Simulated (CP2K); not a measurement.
# Ge2Mo (I4/mmm) in CP2K: reference runs

Aim: a first look at Ge2Mo with PBEsol, on the cell as given and on a disturbed one.

Everything below comes from runs of CP2K 2026.2. Logs are shortened: lines on timing, memory, paths and dates and some standing lists are left out, and cuts for length are marked.

## (1) The structure

Symmetry: I4/mmm, No. 139, tetragonal system. Conventional cell: a = 3.320 Å, b = 3.320 Å, c = 8.186 Å, α = 90.00°, β = 90.00°, γ = 90.00°. Mo (site symmetry 4/mmm) is surrounded by 10 Ge at 2.70 to 2.77 Å. Ge (site symmetry 4mm) has 5 Ge at 2.65 to 2.76 Å and 5 Mo at 2.70 to 2.77 Å as nearest neighbours.

The cell comes from a database or a generator and needn't be the stable form of this composition.

## (2) Single point, PBEsol

ge2mo_scf.inp reads:

```
&GLOBAL
  PROJECT ge2mo_scf
  RUN_TYPE ENERGY_FORCE
  PRINT_LEVEL LOW
&END GLOBAL
&FORCE_EVAL
  METHOD QS
  STRESS_TENSOR ANALYTICAL
  &DFT
    BASIS_SET_FILE_NAME BASIS_MOLOPT_UZH
    POTENTIAL_FILE_NAME POTENTIAL_UZH
    &MGRID
      CUTOFF 450
      REL_CUTOFF 60
      NGRIDS 5
    &END MGRID
    &QS
      METHOD GPW
      EPS_DEFAULT 1.0E-10
    &END QS
    &KPOINTS
      SCHEME MONKHORST-PACK 11 11 11
      GAMMA_CENTERED T
      SYMMETRY T
      SYMMETRY_BACKEND SPGLIB
    &END KPOINTS
    &SCF
      SCF_GUESS ATOMIC
      EPS_SCF 1.0E-6
      MAX_SCF 100
      ADDED_MOS 15
      CHOLESKY OFF
      EPS_EIGVAL 1.0E-7
      &DIAGONALIZATION ON
        ALGORITHM STANDARD
      &END DIAGONALIZATION
      &MIXING ON
        METHOD BROYDEN_MIXING
        ALPHA 0.4
        BETA 1.5
        NBUFFER 8
      &END MIXING
      &SMEAR ON
        METHOD FERMI_DIRAC
        ELECTRONIC_TEMPERATURE 580.23
      &END SMEAR
    &END SCF
    &XC
      &XC_FUNCTIONAL
        &GGA_X_PBE_SOL
        &END GGA_X_PBE_SOL
        &GGA_C_PBE_SOL
        &END GGA_C_PBE_SOL
      &END XC_FUNCTIONAL
    &END XC
    &PRINT
      &KPOINTS ON
      &END KPOINTS
      &MULLIKEN ON
      &END MULLIKEN
      &MO ON
        ENERGIES T
        OCCUPATION_NUMBERS T
        &EACH
          QS_SCF 0
        &END EACH
        ADD_LAST NUMERIC
      &END MO
      &LOWDIN ON
      &END LOWDIN
      &HIRSHFELD ON
        SHAPE_FUNCTION DENSITY
      &END HIRSHFELD
    &END PRINT
  &END DFT
  &SUBSYS
    &CELL
      ABC 4.7186907262 4.7186907262 4.7186907262
      ALPHA_BETA_GAMMA 138.8035142529 138.8035142535 59.6745809142
      PERIODIC XYZ
    &END CELL
    &COORD
      SCALED
      Mo  0.0000000000 0.0000000000 0.0000000000
      Ge  0.3383257100 0.3383257100 0.0000000000
      Ge  0.6616742900 0.6616742900 0.0000000000
    &END COORD
    &KIND Mo
      BASIS_SET TZVP-MOLOPT-PBE-GTH-q14
      POTENTIAL GTH-PBE-q14
    &END KIND
    &KIND Ge
      BASIS_SET TZVP-MOLOPT-PBE-GTH-q4
      POTENTIAL GTH-PBE-q4
    &END KIND
    &PRINT
      &ATOMIC_COORDINATES ON
      &END ATOMIC_COORDINATES
      &CELL ON
      &END CELL
    &END PRINT
  &END SUBSYS
  &PRINT
    &FORCES ON
    &END FORCES
    &STRESS_TENSOR ON
    &END STRESS_TENSOR
  &END PRINT
&END FORCE_EVAL
```

Potentials or basis: POTENTIAL_UZH Mo GTH-PBE-q14, Ge GTH-PBE-q4; TZVP-MOLOPT-PBE-GTH basis.

The run is started by

```bash
$ OMP_NUM_THREADS=1 cp2k.psmp -i ge2mo_scf.inp -o ge2mo_scf.out
```

ge2mo_scf.out:

```text

 CP2K| version string:                                       CP2K version 2026.2
 CP2K| Input file name                                             ge2mo_scf.inp

 GLOBAL| Force Environment number                                              1
 GLOBAL| Basis set file name                                    BASIS_MOLOPT_UZH
 GLOBAL| Potential file name                                       POTENTIAL_UZH
 GLOBAL| MM Potential file name                                     MM_POTENTIAL
 GLOBAL| Coordinate file name                                      __STD_INPUT__
 GLOBAL| Method name                                                        CP2K
 GLOBAL| Project name                                                  ge2mo_scf
 GLOBAL| Run type                                                   ENERGY_FORCE
 GLOBAL| FFT library                                                       FFTW3
[... 6 lines left out ...]
 GLOBAL| Total number of message passing processes                             1
 GLOBAL| Number of threads for this process                                    1
 GLOBAL| CPU model name                                                  UNKNOWN

 CELL| Volume [angstrom^3]:                                            45.122017
 CELL| Vector a [angstrom]:       4.719     0.000     0.000   |a| =     4.718691
 CELL| Vector b [angstrom]:       2.383     4.073     0.000   |b| =     4.718691
 CELL| Vector c [angstrom]:      -3.551    -2.037     2.348   |c| =     4.718691
 CELL| Angle (b,c), alpha [degree]:                                   138.803514
 CELL| Angle (a,c), beta  [degree]:                                   138.803514
 CELL| Angle (a,b), gamma [degree]:                                    59.674581
 CELL| Numerically orthorhombic:                                              NO
 CELL| Periodicity                                                           XYZ

 CELL_REF| Volume [angstrom^3]:                                        45.122017
 CELL_REF| Vector a [angstrom     4.719     0.000     0.000   |a| =     4.718691
 CELL_REF| Vector b [angstrom     2.383     4.073     0.000   |b| =     4.718691
 CELL_REF| Vector c [angstrom    -3.551    -2.037     2.348   |c| =     4.718691
 CELL_REF| Angle (b,c), alpha [degree]:                               138.803514
 CELL_REF| Angle (a,c), beta  [degree]:                               138.803514
 CELL_REF| Angle (a,b), gamma [degree]:                                59.674581
 CELL_REF| Numerically orthorhombic:                                          NO
 CELL_REF| Periodicity                                                       XYZ
[... 10 lines left out ...]

  Total number of            - Atomic kinds:                                   2
                             - Atoms:                                          3
                             - Shell sets:                                     3
                             - Shells:                                        25
                             - Primitive Cartesian functions:                 14
                             - Cartesian basis functions:                     77
                             - Spherical basis functions:                     69

  Maximum angular momentum of- Orbital basis functions:                        3
                             - Local part of the GTH pseudopotential:          2
                             - Non-local part of the GTH pseudopotential:      4

 MODULE QUICKSTEP: ATOMIC COORDINATES IN ANGSTROM

   Atom Kind Element         X             Y             Z       Z(eff)     Mass
      1    1 Mo   42      0.000000      0.000000      0.000000  14.0000  95.9600
      2    2 Ge   32      2.402521      1.378014      0.000000   4.0000  72.6400
      3    2 Ge   32      4.698687      2.695026      0.000000   4.0000  72.6400

 SCF PARAMETERS         Density guess:                                    ATOMIC
                        --------------------------------------------------------
                        max_scf:                                             100
[... 7 lines left out ...]
                        --------------------------------------------------------
                        level_shift [a.u.]:                             0.000000
                        added MOs                                        15    0
                        --------------------------------------------------------
                        Mixing method:                            BROYDEN_MIXING
                                                charge density mixing in g-space
                        --------------------------------------------------------
                        Smear method:                                FERMI_DIRAC
                        Electronic temperature [K]:                        580.2
                        Electronic temperature [a.u.]:                  1.84E-03
                        Accuracy threshold:                             1.00E-10
                        --------------------------------------------------------
[... 69 lines left out ...]
  Step     Update method      Time    Convergence         Total energy    Change
  ------------------------------------------------------------------------------
     1 NoMix/Diag. 0.40E+00    9.9     1.07192629       -76.3338036965 -7.63E+01
     2 Broy./Diag. 0.40E+00    8.3     0.13295854       -77.7312254058 -1.40E+00
     3 Broy./Diag. 0.40E+00    8.4     0.07134659       -76.4910568483  1.24E+00
     4 Broy./Diag. 0.40E+00    8.4     0.03472675       -75.7044424319  7.87E-01
     5 Broy./Diag. 0.40E+00    8.4     0.00944320       -75.7091982969 -4.76E-03
     6 Broy./Diag. 0.40E+00    8.3     0.00387710       -75.5999807452  1.09E-01
     7 Broy./Diag. 0.40E+00    8.2     0.00078385       -75.6139653067 -1.40E-02
     8 Broy./Diag. 0.40E+00    8.3     0.00017277       -75.6060944230  7.87E-03
     9 Broy./Diag. 0.40E+00    8.3     0.00005126       -75.6073325147 -1.24E-03
    10 Broy./Diag. 0.40E+00    8.3     0.00006843       -75.6073250750  7.44E-06
    11 Broy./Diag. 0.40E+00    8.3     0.00000588       -75.6076879034 -3.63E-04
    12 Broy./Diag. 0.40E+00    8.3     0.00000304       -75.6076691036  1.88E-05
    13 Broy./Diag. 0.40E+00    8.3     0.00000119       -75.6076761370 -7.03E-06
    14 Broy./Diag. 0.40E+00    8.3     0.00000028       -75.6076759717  1.65E-07

  *** SCF run converged in    14 steps ***

  Electronic density on regular grids:        -21.9999999999        0.0000000001
  Core density on regular grids:               21.9999999966       -0.0000000034
  Total charge density on r-space grids:       -0.0000000033
  Total charge density g-space grids:          -0.0000000033

  Overlap energy of the core charge distribution:               0.00000000032174
  Self energy of the core charge distribution:               -144.48600421662718
  Core Hamiltonian energy:                                     32.92122577231282
  Hartree energy:                                              46.19681091889132
  Exchange-correlation energy:                                -10.23948262903380
  Electronic entropic energy:                                  -0.00022581749750
  Fermi energy:                                                 0.43101891126256

  Total energy:                                               -75.60767597174613
  Total energy (extrapolated to T->0):                        -75.60756306299739

 MO| EIGENVALUES AND OCCUPATION NUMBERS FOR K POINT 1
 MO|
 MO|  Index      Eigenvalue [a.u.]        Eigenvalue [eV]             Occupation
 MO|      1              -1.796719             -48.891203               2.000000
 MO|      2              -0.850185             -23.134718               2.000000
 MO|      3              -0.848936             -23.100727               2.000000
 MO|      4              -0.848865             -23.098788               2.000000
 MO|      5               0.001152               0.031354               2.000000
 MO|      6               0.061006               1.660059               2.000000
[... 114 lines left out ...]
 MO|     25               1.164377              31.684309               0.000000
 MO|     26               1.229738              33.462868               0.000000
 MO| Sum:                                                              22.000000
 MO| E(Fermi):            0.431019 a.u.         11.728621 eV
 MO| Band gap:            0.110932 a.u.          3.018601 eV

 MO| EIGENVALUES AND OCCUPATION NUMBERS FOR K POINT 5
 MO|
 MO|  Index      Eigenvalue [a.u.]        Eigenvalue [eV]             Occupation
 MO|      1              -1.795931             -48.869778               2.000000
 MO|      2              -0.853926             -23.236522               2.000000
 MO|      3              -0.853811             -23.233374               2.000000
 MO|      4              -0.848395             -23.085993               2.000000
 MO|      5               0.080113               2.179975               2.000000
 MO|      6               0.168008               4.571724               2.000000
[... 306 lines left out ...]
 MO|     25               1.151994              31.347357               0.000000
 MO|     26               1.183161              32.195440               0.000000
 MO| Sum:                                                              22.000000
 MO| E(Fermi):            0.431019 a.u.         11.728621 eV

 [... the levels of further k-points ...]

 !-----------------------------------------------------------------------------!
                     Mulliken Population Analysis

 #  Atom  Element  Kind  Atomic population                           Net charge
       1     Mo       1         13.960956                              0.039044
       2     Ge       2          4.019523                             -0.019523
       3     Ge       2          4.019521                             -0.019521
 # Total charge                             22.000000                 -0.000000

 !-----------------------------------------------------------------------------!

 !-----------------------------------------------------------------------------!
                           Hirshfeld Charges

  #Atom  Element  Kind  Ref Charge     Population                    Net charge
      1       Mo     1      14.000         13.911                         0.089
      2       Ge     2       4.000          4.044                        -0.044
      3       Ge     2       4.000          4.044                        -0.044

  Total Charge                                                            0.000
 !-----------------------------------------------------------------------------!

 LOWDIN POPULATION ANALYSIS

 #  Atom  Element  Kind  Atomic population                           Net charge
       1     Mo       1         15.575233                             -1.575233
       2     Ge       2          3.212384                              0.787616
       3     Ge       2          3.212383                              0.787617
 # Total charge                             22.000000                 -0.000000

 ENERGY| Total FORCE_EVAL ( QS ) energy [hartree]            -75.607676418086101

 FORCES| Atomic forces [hartree/bohr]
 FORCES|   Atom     x               y               z               |f|
 FORCES|      1  1.86641641E-08  7.11708244E-09  1.02019500E-10   1.99753421E-08
 FORCES|      2 -1.43069142E-03 -8.20591008E-04  7.60655358E-10   1.64931729E-03
 FORCES|      3  1.43067275E-03  8.20583880E-04 -8.84203011E-10   1.64929755E-03
 FORCES| Sum    -2.14899040E-12 -1.06947408E-11 -2.15281527E-11
 FORCES| Total atomic force                                       2.41341459E-11

 STRESS| Analytical stress tensor [bar]
 STRESS|                        x                   y                   z
 STRESS|      x        4.52312647239E+04   1.34638015313E+04   4.25803091054E-02
 STRESS|      y        1.34638015313E+04   2.94801912620E+04   2.40779521064E-02
 STRESS|      z        4.25803091054E-02   2.40779521064E-02   2.17587287430E+04
 STRESS| 1/3 Trace                                             3.21567282430E+04
 STRESS| Determinant                                           2.50693711812E+13

 STRESS| Eigenvectors and eigenvalues of the analytical stress tensor [bar]
 STRESS|                        1                   2                   3
 STRESS| Eigenvalues   2.17577143221E+04   2.17587287430E+04   5.29537416639E+04
 STRESS|      x          -0.497540737255      0.000145410364      0.867440599481
 STRESS|      y           0.867440561509     -0.000256668245      0.497540758501
 STRESS|      z           0.000294992039      0.999999956489      0.000001568060
```

Run time: 2.2 min. Hardware: 1 thread of Arm Neoverse V1, shared host; peak memory 0.45 GiB.

Results:

* Free energy: -2057.3895 eV
* Pressure: 3.2 GPa
* Largest force: 0.085 eV/Å
* Band gap on the k mesh: none (metal or under the smearing width)
* Mulliken charges: Mo +0.04; Ge -0.02 e
* Hirshfeld charges: Mo +0.09; Ge -0.04 e

Forces on the atoms (eV/Å):
```
Mo   0.000  0.000  0.000
Ge  -0.074 -0.042  0.000
Ge   0.074  0.042  0.000
```

Caveat: Mulliken charges move with the basis; the potentials were made for another functional, which shifts forces and pressure; the basis of atomic orbitals isn't converged, which shifts pressures, moduli and gaps.

## (3) Single point, PBEsol (atoms moved at random, drawn with an rms of 0.05 Å)

Edit ge2mo_scf.inp of step 2 so:

```diff
@@ -14,3 +14,3 @@
       REL_CUTOFF 60
-      NGRIDS 5
+      NGRIDS 4
     &END MGRID
@@ -44,3 +44,3 @@
         METHOD FERMI_DIRAC
-        ELECTRONIC_TEMPERATURE 580.23
+        ELECTRONIC_TEMPERATURE [K] 580.226
       &END SMEAR
@@ -77,4 +77,5 @@
     &CELL
-      ABC 4.7186907262 4.7186907262 4.7186907262
-      ALPHA_BETA_GAMMA 138.8035142529 138.8035142535 59.6745809142
+      A 4.7186907262 0.0000000000 0.0000000000
+      B 2.3825170449 4.0730399826 0.0000000000
+      C -3.5506038856 -2.0365199913 2.3477309348
       PERIODIC XYZ
@@ -82,6 +83,5 @@
     &COORD
-      SCALED
-      Mo  0.0000000000 0.0000000000 0.0000000000
-      Ge  0.3383257100 0.3383257100 0.0000000000
-      Ge  0.6616742900 0.6616742900 0.0000000000
+      Mo  0.0370629384 -0.0375351000 0.0180094440
+      Ge  2.4044710175 1.3637352470 -0.0414045828
+      Ge  4.6815767622 2.6902245798 0.0234420934
     &END COORD
@@ -100,2 +100,4 @@
       &END CELL
+      &SYMMETRY ON
+      &END SYMMETRY
     &END PRINT
```

Potentials or basis: POTENTIAL_UZH Mo GTH-PBE-q14, Ge GTH-PBE-q4; TZVP-MOLOPT-PBE-GTH basis.

The run is started by

```bash
$ OMP_NUM_THREADS=1 cp2k.psmp -i ge2mo_scf.inp -o ge2mo_scf.out
```

Wall time 3.6 min (1 thread of Arm Neoverse V1, shared host); peak memory 0.65 GiB.

It converged, with:

- Free energy: -2057.3623 eV
- Pressure: 3.7 GPa
- Largest force: 0.488 eV/Å
- Band gap on the k mesh: none (metal or under the smearing width)
- Mulliken charges: Mo +0.03; Ge -0.00, -0.03 e
- Hirshfeld charges: Mo +0.09; Ge -0.04, -0.05 e

Forces in eV/Å, atoms in the order of the input:
```
Mo  -0.376  0.221 -0.191
Ge  -0.045 -0.119  0.416
Ge   0.421 -0.102 -0.225
```

Stress tensor (GPa, compression positive):
```
 5.18  1.34 -0.02
 1.34  3.23  0.02
-0.02  0.02  2.59
```

Levels at points of the mesh, in eV from the Fermi level:
```
           k point  band 7  band 8  band 9  band 10  band 11  band 12  band 13  band 14  band 15  band 16
(0.00, 0.00, 0.00)   -4.63   -2.70   -2.30    -2.29     0.40     2.83     3.59     3.69     3.74     4.94
```

Caveat: Mulliken charges move with the basis; the potentials were made for another functional, which shifts forces and pressure; the basis of atomic orbitals isn't converged, which shifts pressures, moduli and gaps.
